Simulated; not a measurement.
# ZnPd under compression and expansion

```
Zn Pd
1.0
     2.89914    0.00000    0.00000
     0.00000    2.89914    0.00000
     0.00000    0.00000    3.34600
Zn Pd
1 1
Direct
  0.50000 0.50000 0.50000
  0.00000 0.00000 0.00000
```

The cell is COD entry 1538775, as deposited and not checked against the literature; nothing was relaxed.

Spin polarisation is left out, and whether a magnetic state lies lower isn't shown here.

Levels of theory: DFT, PBE, all-electron LAPW, scalar-relativistic; DFT, PBE, PAW with the program's default frozen-core files, scalar-relativistic.

For LAPW: a Γ-centred 14×14×12 k mesh, Fermi–Dirac smearing of 0.08 eV, basis error target 1 meV/atom, no spin polarisation. PAW takes a cutoff of 420 eV at this cell. The runs share mesh, smearing and spin set-up. Plane-wave (PAW) pressures include the program's estimate of the Pulay term.

The cell above is scaled evenly, with fractional coordinates and shape held.

(1) Estimate the equilibrium volume and bulk modulus that LAPW (all electrons) gives for this fixed shape.

Answers

(1) V0 = 14.43 Å³/atom, B0 = 140 GPa, B0′ = 5.2, from a third-order Birch–Murnaghan fit to these pressures:
| V/V(cell) | V (Å³/atom) | P, LAPW (GPa) | P, PAW (GPa) | free energy over the lowest listed, PAW (meV/atom) |
| --- | --- | --- | --- | --- |
| 0.9500 | 13.358 | 13.19 | 13.21 | 40.7 |
| 0.9750 | 13.710 | 8.16 | 8.18 | 17.4 |
| 1.0000 | 14.062 | 3.84 | 3.86 | 4.3 |
| 1.0250 | 14.413 | 0.13 | 0.15 | 0.0 |
| 1.0500 | 14.765 | -3.06 | -3.04 | 3.3 |

Cost: 10 timed runs behind this (inputs of 2 atoms) took 5.1 to 42 s of wall time each (median 26 s), on one thread (processor not recorded). Launch command: `dft run input.yaml --threads 1 --pin off --max-ram 2048MiB --backend cpu --events-out ev --progress --plain --runs-dir out`. The program was a development build.
